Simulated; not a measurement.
## Notes on AlTlF4

```yaml
crystal:
  lattice:
    - [3.61788, 0.00000, 0.00000]
    - [0.00000, 3.61788, 0.00000]
    - [0.00000, 0.00000, 6.35865]
  atoms:
    - { symbol: Tl, position: [0.50000, 0.50000, 0.50000] }
    - { symbol: Al, position: [0.00000, 0.00000, 0.00000] }
    - { symbol: F, position: [0.50000, 0.00000, 0.00000] }
    - { symbol: F, position: [0.00000, 0.50000, 0.00000] }
    - { symbol: F, position: [0.00000, 0.00000, 0.27370] }
    - { symbol: F, position: [0.00000, 0.00000, 0.72630] }
```

Single point with PBE, no spin polarisation. Cutoff 420 eV, PAW datasets, 7×7×4 Γ-centred k mesh, gaussian filling (width 0.2905 eV).

Q: Which orbitals make up the band edges?

A: Within 0.7 eV of the edges, the states project mainly on F p (51 %) and Tl s (46 %) below the gap and on Tl p (82 %) above it.

Q: Is it stable against the elements?

A: -2.95 eV an atom against the elements' usual phases (free molecules for gases, crystals otherwise, with no correction for O₂ or N₂), so it is bound against them; other compounds may still compete. Relaxing would lower it.

Q: Give the Bader charges.

A: Bader charges in e: Al +2.61, Tl +0.88, F -0.87. In the mean Al gives up most and F takes most.

Q: What is the band gap?

A: The gap is 4.22 eV, indirect (the least direct gap found is 4.38 eV).

Q: Is the cell too large or too small?

A: The pressure is 6.8 GPa (compression positive), so with the atoms held at these fractions the cell would first expand; the forces are large, so a full relaxation may end otherwise. The principal stresses 6.1, 6.1, 8.3 GPa differ, so its shape would change too.

Q: Where is the largest force?

A: The largest is on F5 (and as large on other atoms): 1.01 eV/Å, components (0.00, 0.00, 1.01). It makes 180° with the line to a nearest neighbour, Al2 at 1.74 Å, pointing away from it.

Origin: a database entry at a rescaled volume. Caveats: no spin-orbit coupling, which can shift this gap by tenths of an eV; wide smearing; the mesh misses a band edge that the path finds.

Timing: the run behind this (6 atoms in its input) took 41 s (wall time) on one thread (processor not recorded). The program was a development build.
